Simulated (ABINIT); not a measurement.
Crystal: ZrO2.

```
CELL_PARAMETERS angstrom
5.26000 0.00000 0.00000
0.00000 5.06800 0.00000
0.00000 0.00000 5.07700
ATOMIC_POSITIONS crystal
Zr 0.53000 0.73300 0.25000
Zr 0.47000 0.26700 0.75000
Zr 0.03000 0.26700 0.25000
Zr 0.97000 0.73300 0.75000
O 0.72900 0.46300 0.50000
O 0.27100 0.53700 0.00000
O 0.22900 0.53700 0.50000
O 0.77100 0.46300 0.00000
O 0.86100 0.93200 0.39400
O 0.13900 0.06800 0.89400
O 0.36100 0.06800 0.39400
O 0.63900 0.93200 0.89400
```

Measurements of this composition are mostly on another form, of space group No. 14.

Base run:

* Program: ABINIT 10.8.3 (patched build)
* Functional: PBEsol
* Potentials or basis: JTH PAW PBE v2.0
* Cutoff: 626 eV
* k mesh: 3 × 3 × 3
* Occupations: fermi-dirac, width 0.05 eV
* Spin: no spin polarisation

Its results: band gap on the k mesh 3.85 eV, indirect (least direct gap 4.07 eV); pressure -1.4 GPa; largest force 0.217 eV/Å.

Problem. The run is repeated on the same cell with these changes: functional from PBEsol to LDA; potentials or basis from JTH PAW PBE v2.0 to JTH PAW LDA v2.0. What comes out?

Solution. Band gap on the k mesh 3.81 eV, indirect (least direct gap 4.03 eV); pressure -7.0 GPa; largest force 0.217 eV/Å.

Caveats: the PAW data sets were made with another functional, which shifts forces and pressure a little (some runs).

A k mesh can miss the band edges.

Wall time of the runs with 12 atoms in the input: LDA band structure, 11 min; PBEsol band structure, 12 min. They ran on one thread of Arm Neoverse V1. Launch command: `abinit run.abi > log 2>&1`. This isn't a like-for-like benchmark. The hosts were shared with other jobs.
